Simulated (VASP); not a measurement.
Here is a VASP 6.6.1 calculation.

INCAR

```
PREC     = Accurate       # precision mode
ENCUT    = 900            # plane-wave cutoff, eV
EDIFF    = 1E-6           # SCF threshold, eV
ISMEAR   = -1             # smearing method
SIGMA    = 0.05           # smearing width, eV
LREAL    = False          # projectors in reciprocal space
LASPH    = True           # aspherical terms in the spheres
NELM     = 60             # most SCF steps
ALGO     = Normal         # electronic algorithm
ISIF     = 3              # what is computed and relaxed
LWAVE    = False          # write WAVECAR
LCHARG   = False          # write CHGCAR
GGA      = PE             # functional
IBRION   = 2              # ionic algorithm
NSW      = 40             # ionic steps
EDIFFG   = -0.02          # ionic threshold
```

The input KPOINTS:

```
regular mesh
0
Gamma
  11 11 11
```

POSCAR

```
TiH
1.0
    0.0000000000      2.0896972200      2.0896972200
    2.0896972200      0.0000000000      2.0896972200
    2.0896972200      2.0896972200      0.0000000000
Ti H
1 1
Direct
    0.0000000000      0.0000000000      0.0000000000
    0.5000000000      0.5000000000      0.5000000000
```

Potentials or basis: VASP PAW PBE potentials, release 54 (Ti_sv, H).

Command:

```sh
$ cat potpaw_PBE.54/Ti_sv/POTCAR potpaw_PBE.54/H/POTCAR > POTCAR
$ mpirun -np 1 vasp_std > vasp.out
```

(1) What does it give for the relaxed volume?

(2) Estimate the relaxed cell.

(3) Estimate the space group after relaxing (to 0.05 Å).

## Answers

(1) 9.22 Å³/atom.

(2) a = 2.966 Å, b = 2.966 Å, c = 2.966 Å, α = 60.00°, β = 60.00°, γ = 60.00°.

(3) Fm-3m (No. 225).

Time and hardware: the PBE cell relaxation behind this (2 atoms in its input) took 25 s (wall time) on one MPI rank of Intel Xeon 6975P-C (Granite Rapids). The host was shared with other jobs, which can slow a run.
